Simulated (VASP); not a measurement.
# Hf2S (P6_3/mmc) in VASP: settings compared

The runs below take Hf2S through single point, with PBEsol, PBE.

Program: VASP 6.6.1. These are calculated values, not measurements. Logs are shortened: lines on timing, memory, paths and dates and some standing lists are left out, and cuts for length are marked.

## 1. The crystal as given

Symmetry: P6_3/mmc, No. 194, hexagonal system. Conventional cell: a = 3.374 Å, b = 3.374 Å, c = 11.717 Å, α = 90.00°, β = 90.00°, γ = 120.00°. Hf (site symmetry 3m) has 3 S at 2.62 Å as nearest neighbours. S (site symmetry -6m2) is surrounded by 6 Hf at 2.62 Å.

The cell comes from a database or a generator and needn't be the stable form of this composition.

## 2. Single point, PBEsol

The input, INCAR:

```
SYSTEM = Hf2S
ALGO = Normal ; EDIFF = 1E-7
ENCUT = 520 ; GGA = PS
ISIF = 2 ; ISMEAR = -1
KPAR = 2 ; LASPH = .True.
LCHARG = .True. ; LREAL = .False.
LVHAR = .True. ; LWAVE = .False.
NBANDS = 35 ; NELM = 100
PREC = Accurate ; SIGMA = 0.05
```

The input, KPOINTS:

```
k-points
0
Gamma
  9 9 3
  0 0 0
```

The input, POSCAR:

```
Hf2S
1.0
    3.3742737662      0.0000000000      0.0000000000
   -1.6871368831      2.9222068008      0.0000000000
    0.0000000000      0.0000000000     11.7174070300
Hf S
4 2
Direct
    0.3333333333      0.6666666667      0.1001883600
    0.6666666667      0.3333333333      0.6001883600
    0.3333333333      0.6666666667      0.3998116400
    0.6666666667      0.3333333333      0.8998116400
    0.0000000000      0.0000000000      0.2500000000
    0.0000000000      0.0000000000      0.7500000000
```

Potentials or basis: VASP PAW PBE potentials, release 64 (Hf_pv, S).

Launch:

```sh
$ cat potpaw_PBE.64/Hf_pv/POTCAR potpaw_PBE.64/S/POTCAR > POTCAR
$ mpirun -np 2 vasp_std > vasp.out
```

OUTCAR:

```text
SYSTEM = Hf2S
   EDIFF = 1E-7
   ENCUT = 520
   GGA = PS
   ISIF = 2
   ISMEAR = -1
   LASPH = .True.
   LREAL = .False.
   NELM = 100
   PREC = Accurate

 ion  position               nearest neighbor table
   1  0.333  0.667  0.100-   5 2.62   5 2.62   5 2.62   4 3.05   4 3.05   4 3.05   3 3.51
   2  0.667  0.333  0.600-   6 2.62   6 2.62   6 2.62   3 3.05   3 3.05   3 3.05   4 3.51
   3  0.333  0.667  0.400-   5 2.62   5 2.62   5 2.62   2 3.05   2 3.05   2 3.05   1 3.51
   4  0.667  0.333  0.900-   6 2.62   6 2.62   6 2.62   1 3.05   1 3.05   1 3.05   2 3.51
   5  0.000  0.000  0.250-   1 2.62   3 2.62   1 2.62   3 2.62   1 2.62   3 2.62
   6  0.000  0.000  0.750-   2 2.62   4 2.62   2 2.62   4 2.62   2 2.62   4 2.62

  LATTYP: Found a hexagonal cell.
 ALAT       =     3.3742737662
 C/A-ratio  =     3.4725715345

  Lattice vectors:

 A1 = (   3.3742737662,   0.0000000000,   0.0000000000)
 A2 = (  -1.6871368831,   2.9222068008,   0.0000000000)
 A3 = (   0.0000000000,   0.0000000000,  11.7174070300)

Analysis of symmetry for initial positions (statically):
=====================================================================
 Subroutine PRICEL returns:
 Original cell was already a primitive cell.

 Routine SETGRP: Setting up the symmetry group for a
 hexagonal supercell.

 Subroutine GETGRP returns: Found 24 space group operations
 (whereof 12 operations were pure point group operations)
 out of a pool of 24 trial point group operations.

The static configuration has the point symmetry D_3d.
 The point group associated with its full space group is D_6h.

Analysis of symmetry for dynamics (positions and initial velocities):
=====================================================================
 Subroutine PRICEL returns:
 Original cell was already a primitive cell.

 Routine SETGRP: Setting up the symmetry group for a
 hexagonal supercell.

 Subroutine GETGRP returns: Found 24 space group operations
 (whereof 12 operations were pure point group operations)
 out of a pool of 24 trial point group operations.

The dynamic configuration has the point symmetry D_3d.
 The point group associated with its full space group is D_6h.

 Subroutine INISYM returns: Found 24 space group operations
 (whereof 12 operations are pure point group operations),
 and found     1 'primitive' translations

----------------------------------------------------------------------------------------

                                     Primitive cell

  volume of cell :     115.5375

  direct lattice vectors                    reciprocal lattice vectors
[... 99 lines left out ...]
   NFREE  =      0    steps in history (QN), initial steepest desc. (CG)
   ISIF   =      2    stress and relaxation
   ISYM   =      2    0-nonsym 1-usesym 2-fastsym
   POTIM  = 0.5000    time-step for ionic-motion
   TEBEG  =    0.0;   TEEND  =   0.0 temperature during run
   PSTRESS=    0.0 pullay stress
   NELECT =      52.0000    total number of electrons
   NUPDOWN=      -1.0000    fix difference up-down
   EMIN   =  10.00;   EMAX   =-10.00  energy-range for DOS
   EFERMI =   0.00;   METHOD = LEGACY
   ISMEAR =    -1;   SIGMA  =   0.05  broadening in eV -4-tet -1-fermi 0-gaus
   EFERMI_NEDOS =   21; number of points for ismear=-14 and -15
   IALGO  =     38    algorithm
   IMIX   =      4    mixing-type and parameters
     AMIX     =   0.40;   BMIX     =  1.00
     AMIX_MAG =   1.60;   BMIX_MAG =  1.00
  volume/ion in A,a.u.               =      19.26       129.95
  Fermi-wavevector in a.u.,A,eV,Ry     =   1.254590  2.370831 21.415503  1.573995
  Thomas-Fermi vector in A             =   2.388387
   LORBIT       =      0    0 simple, 1 ext, 2 COOP (PROOUT), +10 PAW based schemes
   GGA     = PS    functional components
   LHFCALC =     F    Hartree Fock is set to
   AEXX    =    0.0000 exact exchange contribution
   IVDW    =     0    specifies the selected vdW correction
   LEPSILON=     F    determine dielectric tensor
   LRPA    =     F    only Hartree local field effects (RPA)
 non-spin polarized calculation
  energy-cutoff  :      520.00
  volume of cell :      115.54
 maximum number of plane-waves:      3139
 NGX is ok and might be reduce to    28
   NGX = 13   NGY = 13   NGZ = 43

 number of electron      52.0000002 magnetization

 Free energy of the ion-electron system (eV)
  ---------------------------------------------------
  ext. energy  EPLUGINS =         0.00000000
  ---------------------------------------------------
  free energy    TOTEN  =       -57.43088154 eV

  energy without entropy =      -57.40712060  energy(sigma->0) =      -57.41900107

 E-fermi :   6.3414     XC(G=0): -11.5092

 val. band max:        6.3412626976   @ k =   0.2222   0.0000   0.0000
 cond. band min:       6.4036579282   @ k =   0.3333   0.3333   0.0000
 fundamental gap:      0.0623952306
 Fermi energy:         6.3414049227

 k-point     1 :       0.0000    0.0000    0.0000
  band No.  band energies     occupation
      1     -24.9606      2.00000
      2     -24.8435      2.00000
      3     -24.5035      2.00000
      4     -24.4276      2.00000
      5     -24.4276      2.00000
      6     -24.4183      2.00000
[... 901 lines left out ...]
     34       9.5281      0.00000
     35       9.9508      0.00000

------------------------ aborting loop because EDIFF is reached ----------------------------------------

  FORCE on cell =-STRESS in cart. coord.  units (eV):
  Direction    XX          YY          ZZ          XY          YZ          ZX
  --------------------------------------------------------------------------------------
  -------------------------------------------------------------------------------------
  Total       -2.5763881     -2.5763881     -1.9203729      0.0000000     -0.0000000      0.0000000
  in kB      -35.7272093    -35.7272093    -26.6301348      0.0000000     -0.0000000      0.0000000
  external PRESSURE =     -32.6948511 kB  Pullay stress =       0.0000000 kB

 VOLUME and BASIS-vectors are now :
 -----------------------------------------------------------------------------
  energy-cutoff  :      520.00
  volume of cell :      115.54
      direct lattice vectors                 reciprocal lattice vectors
     3.374273766  0.000000000  0.000000000     0.296360067  0.171103565  0.000000000
    -1.687136883  2.922206801  0.000000000     0.000000000  0.342207129  0.000000000
     0.000000000  0.000000000 11.717407030     0.000000000  0.000000000  0.085343114

 POSITION                                       TOTAL-FORCE (eV/Angst)
 -----------------------------------------------------------------------------------
     -0.00000      1.94814      1.17395        -0.000000      0.000000      0.158290
      1.68714      0.97407      7.03265        -0.000000      0.000000      0.158290
     -0.00000      1.94814      4.68476        -0.000000     -0.000000     -0.158290
      1.68714      0.97407     10.54346         0.000000      0.000000     -0.158290
      0.00000      0.00000      2.92935        -0.000000     -0.000000      0.000000
      0.00000      0.00000      8.78806        -0.000000      0.000000     -0.000000
 -----------------------------------------------------------------------------------
    total drift:                                0.000000      0.000000     -0.000000

  FREE ENERGIE OF THE ION-ELECTRON SYSTEM (eV)
  ---------------------------------------------------
  free  energy   TOTEN  =       -57.4308815397 eV

  energy  without entropy=      -57.4071205970  energy(sigma->0) =      -57.41900107
```

Wall time 36 s (2 MPI ranks of AMD EPYC 9R45 (Zen 5), shared host); peak memory 0.25 GiB.

Results:

```
Free energy            : -57.4309 eV
Pressure               : -3.3 GPa
Largest force          : 0.158 eV/Å
Band gap on the k mesh : none (metal or under the smearing width)
```

Forces in eV/Å, atoms in the order of the input:
```
Hf   0.000  0.000  0.158
Hf   0.000  0.000  0.158
Hf   0.000  0.000 -0.158
Hf   0.000  0.000 -0.158
S    0.000  0.000  0.000
S    0.000  0.000  0.000
```

Stress tensor (GPa, compression positive):
```
-3.57  0.00  0.00
 0.00 -3.57  0.00
 0.00  0.00 -2.66
```

Levels at points of the mesh, in eV from the Fermi level:
```csv
k point,band 22,band 23,band 24,band 25,band 26,band 27,band 28,band 29,band 30,band 31
"(0.00, 0.00, 0.00)",-3.10,-1.61,-0.20,-0.10,0.38,0.38,0.48,0.48,0.74,0.74
```

Caveat: the PAW data sets were made with another functional, which shifts forces and pressure a little. The run has no spin-orbit coupling, so splittings on Hf are missing.

## 3. Single point, PBEsol (atoms moved at random, drawn with an rms of 0.05 Å)

INCAR is that of step 2.

KPOINTS is that of step 2.

The input, POSCAR:

```
Hf2S
1.0
    3.3742737662      0.0000000000      0.0000000000
   -1.6871368831      2.9222068008      0.0000000000
    0.0000000000      0.0000000000     11.7174070300
Hf S
4 2
Direct
    0.3413330000      0.6597560000      0.1003580000
    0.6693530000      0.3429710000      0.6022070000
    0.3264080000      0.6690370000      0.3946180000
    0.6534750000      0.3397600000      0.9024220000
   -0.0164320000     -0.0038380000      0.2482260000
   -0.0065200000     -0.0174960000      0.7517880000
```

Potentials or basis: VASP PAW PBE potentials, release 64 (Hf_pv, S).

Launch:

```sh
$ cat potpaw_PBE.64/Hf_pv/POTCAR potpaw_PBE.64/S/POTCAR > POTCAR
$ mpirun -np 2 vasp_std > vasp.out
```

OUTCAR:

```text
SYSTEM = Hf2S
   EDIFF = 1E-7
   ENCUT = 520
   GGA = PS
   ISIF = 2
   ISMEAR = -1
   LASPH = .True.
   LREAL = .False.
   NELM = 100
   PREC = Accurate

 ion  position               nearest neighbor table
   1  0.341  0.660  0.100-   5 2.55   5 2.60   5 2.67   4 2.97   4 3.06   4 3.07   3 3.45
   2  0.669  0.343  0.602-   6 2.56   6 2.64   6 2.66   3 3.10   3 3.12   3 3.13   4 3.52
   3  0.326  0.669  0.395-   5 2.57   5 2.60   5 2.61   2 3.10   2 3.12   2 3.13   1 3.45
   4  0.653  0.340  0.902-   6 2.58   6 2.62   6 2.70   1 2.97   1 3.06   1 3.07   2 3.52
   5  0.984  0.996  0.248-   1 2.55   3 2.57   1 2.60   3 2.60   3 2.61   1 2.67
   6  0.993  0.983  0.752-   2 2.56   4 2.58   4 2.62   2 2.64   2 2.66   4 2.70

  LATTYP: Found a hexagonal cell.
 ALAT       =     3.3742737662
 C/A-ratio  =     3.4725715345

  Lattice vectors:

 A1 = (   3.3742737662,   0.0000000000,   0.0000000000)
 A2 = (  -1.6871368831,   2.9222068008,   0.0000000000)
 A3 = (   0.0000000000,   0.0000000000,  11.7174070300)

Analysis of symmetry for initial positions (statically):
=====================================================================
 Subroutine PRICEL returns:
 Original cell was already a primitive cell.

 Routine SETGRP: Setting up the symmetry group for a
 hexagonal supercell.

 Subroutine GETGRP returns: Found  1 space group operations
 (whereof  1 operations were pure point group operations)
 out of a pool of 24 trial point group operations.

The static configuration has the point symmetry C_1 .

Analysis of symmetry for dynamics (positions and initial velocities):
=====================================================================
 Subroutine PRICEL returns:
 Original cell was already a primitive cell.

 Routine SETGRP: Setting up the symmetry group for a
 hexagonal supercell.

 Subroutine GETGRP returns: Found  1 space group operations
 (whereof  1 operations were pure point group operations)
 out of a pool of 24 trial point group operations.

The dynamic configuration has the point symmetry C_1 .

 Subroutine INISYM returns: Found  1 space group operations
[... 130 lines left out ...]
   GGA     = PS    functional components
   LHFCALC =     F    Hartree Fock is set to
   AEXX    =    0.0000 exact exchange contribution
   IVDW    =     0    specifies the selected vdW correction
   LEPSILON=     F    determine dielectric tensor
   LRPA    =     F    only Hartree local field effects (RPA)
 non-spin polarized calculation
  energy-cutoff  :      520.00
  volume of cell :      115.54
 maximum number of plane-waves:      3139
 NGX is ok and might be reduce to    28
   NGX = 13   NGY = 13   NGZ = 43

 number of electron      51.9999999 magnetization

 Free energy of the ion-electron system (eV)
  ---------------------------------------------------
  ext. energy  EPLUGINS =         0.00000000
  ---------------------------------------------------
  free energy    TOTEN  =       -57.35563163 eV

  energy without entropy =      -57.33310547  energy(sigma->0) =      -57.34436855

 E-fermi :   6.2971     XC(G=0): -11.5071

 val. band max:        6.2917140753   @ k =  -0.3333   0.3333   0.3333
 cond. band min:       6.2992041876   @ k =   0.2222   0.0000   0.0000
 fundamental gap:      0.0074901123
 Fermi energy:         6.2970567534

 k-point     1 :       0.0000    0.0000    0.0000
  band No.  band energies     occupation
      1     -24.9619      2.00000
      2     -24.8343      2.00000
      3     -24.5356      2.00000
      4     -24.4392      2.00000
      5     -24.4354      2.00000
      6     -24.4250      2.00000
[... 901 lines left out ...]
     34      10.0087      0.00000
     35      10.2327      0.00000

 [... further k-points ...]

------------------------ aborting loop because EDIFF is reached ----------------------------------------

  FORCE on cell =-STRESS in cart. coord.  units (eV):
  Direction    XX          YY          ZZ          XY          YZ          ZX
  --------------------------------------------------------------------------------------
  -------------------------------------------------------------------------------------
  Total       -2.4938586     -2.1944069     -1.8247561      0.2290705      0.0981133      0.1384143
  in kB      -34.5827579    -30.4302105    -25.3042008      3.1765590      1.3605538      1.9194144
  external PRESSURE =     -30.1057230 kB  Pullay stress =       0.0000000 kB

 VOLUME and BASIS-vectors are now :
 -----------------------------------------------------------------------------
  energy-cutoff  :      520.00
  volume of cell :      115.54
      direct lattice vectors                 reciprocal lattice vectors
     3.374273766  0.000000000  0.000000000     0.296360067  0.171103565  0.000000000
    -1.687136883  2.922206801  0.000000000     0.000000000  0.342207129  0.000000000
     0.000000000  0.000000000 11.717407030     0.000000000  0.000000000  0.085343114

 POSITION                                       TOTAL-FORCE (eV/Angst)
 -----------------------------------------------------------------------------------
      0.03865      1.92794      1.17594        -0.520755      0.079980      0.216192
      1.67994      1.00223      7.05630        -0.034060     -0.323605     -0.239110
     -0.02737      1.95506      4.62390        -0.006821     -0.079126      0.518513
      1.63178      0.99285     10.57405         0.372987     -0.320125     -0.496810
      1.63817      2.91099      2.90857         0.392202      0.098198      0.009167
      1.69465      2.87108      8.80901        -0.203553      0.544679     -0.007952
 -----------------------------------------------------------------------------------
    total drift:                                0.000043     -0.000008     -0.000086

  FREE ENERGIE OF THE ION-ELECTRON SYSTEM (eV)
  ---------------------------------------------------
  free  energy   TOTEN  =       -57.3556316282 eV

  energy  without entropy=      -57.3331054677  energy(sigma->0) =      -57.34436855
```

OSZICAR:

```text
N       E                     dE             d eps       ncg     rms          rms(c)
DAV:   1     0.239956651911E+03    0.23996E+03   -0.27882E+04  8612   0.141E+03
DAV:   2    -0.421068468765E+02   -0.28206E+03   -0.27127E+03 10174   0.343E+02
DAV:   3    -0.593401154478E+02   -0.17233E+02   -0.16934E+02 11292   0.568E+01
DAV:   4    -0.596648199896E+02   -0.32470E+00   -0.32341E+00 10808   0.874E+00
DAV:   5    -0.596708990838E+02   -0.60791E-02   -0.60723E-02 10899   0.109E+00    0.993E+01
DAV:   6    -0.578241966761E+02    0.18467E+01   -0.28502E+00  9867   0.733E+00    0.595E+01
DAV:   7    -0.574227350754E+02    0.40146E+00   -0.31146E+00  9832   0.759E+00    0.514E+00
DAV:   8    -0.573678662077E+02    0.54869E-01   -0.52924E-01 10704   0.348E+00    0.190E+00
DAV:   9    -0.573568050115E+02    0.11061E-01   -0.12536E-01 10928   0.183E+00    0.993E-01
DAV:  10    -0.573557234883E+02    0.10815E-02   -0.17657E-02 10733   0.740E-01    0.357E-01
DAV:  11    -0.573556632198E+02    0.60269E-04   -0.36212E-03 11008   0.337E-01    0.126E-01
DAV:  12    -0.573556385973E+02    0.24622E-04   -0.60770E-04 10712   0.133E-01    0.677E-02
DAV:  13    -0.573556330815E+02    0.55158E-05   -0.59253E-05 10325   0.394E-02    0.323E-02
DAV:  14    -0.573556311843E+02    0.18972E-05   -0.78018E-06 10952   0.139E-02    0.168E-02
DAV:  15    -0.573556316088E+02   -0.42449E-06   -0.16406E-06 10528   0.568E-03    0.479E-03
DAV:  16    -0.573556316282E+02   -0.19403E-07   -0.12591E-07  6528   0.213E-03
   1 F= -.57355632E+02 E0= -.57344369E+02  d E =-.225262E-01
```

stdout:

```text
POSCAR found type information on POSCAR HfS
 POSCAR found :  2 types and       6 ions
 scaLAPACK will be used
 -----------------------------------------------------------------------------
|                                                                             |
|                                                                             |
|     You enforced a specific xc type in the INCAR file but a different       |
|     I HOPE YOU KNOW WHAT YOU ARE DOING!                                     |
|                                                                             |
 -----------------------------------------------------------------------------

 LDA part: xc-table for (Slater+PW92), standard interpolation
 POSCAR, INCAR and KPOINTS ok, starting setup
 FFT: planning ... GRIDC
 FFT: planning ... GRID_SOFT
 FFT: planning ... GRID
 WAVECAR not read
 entering main loop
```

Wall time 3 min (2 MPI ranks of AMD EPYC 9R45 (Zen 5), shared host); peak memory 0.48 GiB.

Results:

```yaml
Free_energy: -57.3556 eV
Pressure: -3.0 GPa
Largest_force: 0.699 eV/Å
Band_gap_on_the_k_mesh: none (metal or under the smearing width)
```

Forces in eV/Å, atoms in the order of the input:
```
Hf  -0.521  0.080  0.216
Hf  -0.034 -0.324 -0.239
Hf  -0.007 -0.079  0.519
Hf   0.373 -0.320 -0.497
S    0.392  0.098  0.009
S   -0.204  0.545 -0.008
```

Levels at points of the mesh, in eV from the Fermi level:
```
           k point  band 23  band 24  band 25  band 26  band 27  band 28  band 29  band 30
(0.00, 0.00, 0.00)    -1.59    -0.20    -0.12     0.42     0.49     0.52     0.56     0.73
```

Caveat: the PAW data sets were made with another functional, which shifts forces and pressure a little. Spin-orbit coupling is left out, which matters for the levels of Hf.

[end of part 1 of 2]
